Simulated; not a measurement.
Li3Au: all-electron results

```
Li Au
1.0
     0.00000    3.15100    3.15100
     3.15100    0.00000    3.15100
     3.15100    3.15100    0.00000
Li Au
3 1
Direct
  0.25000 0.25000 0.25000
  0.75000 0.75000 0.75000
  0.50000 0.50000 0.50000
  0.00000 0.00000 0.00000
```

Atoms are numbered in the order listed.

The cell is COD entry 1510223, as deposited and not checked against the literature; nothing was relaxed.

No spin–orbit coupling, which matters for the heavy atoms here.

All numbers are computed: DFT, PBE, all-electron LAPW, scalar-relativistic; DFT, PBE, PAW with the program's default frozen-core files, scalar-relativistic.

For LAPW: a Γ-centred 10×10×10 k mesh, Fermi–Dirac smearing of 0.05 eV, basis error target 0.5 meV/atom, no spin polarisation. PAW takes a cutoff of 420 eV at this cell. The runs share mesh, smearing and spin set-up. Values come from LAPW unless marked.

| Quantity | Value |
| --- | --- |
| Band gap | none: bands cross the Fermi level, a metal |
| Density of states at the Fermi level (0.2 eV bin) | 1.27 states/eV per cell |
| Löwdin charges (with 0.33 e of the cell spilling out of the atomic basis, so their sizes and signs hang on that basis) | Li1 0.17, Li3 0.25, Au4 -0.26 e |
| Bader charges (from the PAW run) | Li1 +0.83, Li3 +0.83, Au4 -2.48 e |
| Volume per atom | 15.64 Å³ |
| Pressure at this cell | -0.08 GPa |

Timing: of two timed runs behind this (inputs of 4 atoms), the shorter needed 23 s of wall time and the longer 30 s, on one thread (processor not recorded). The program was a development build.
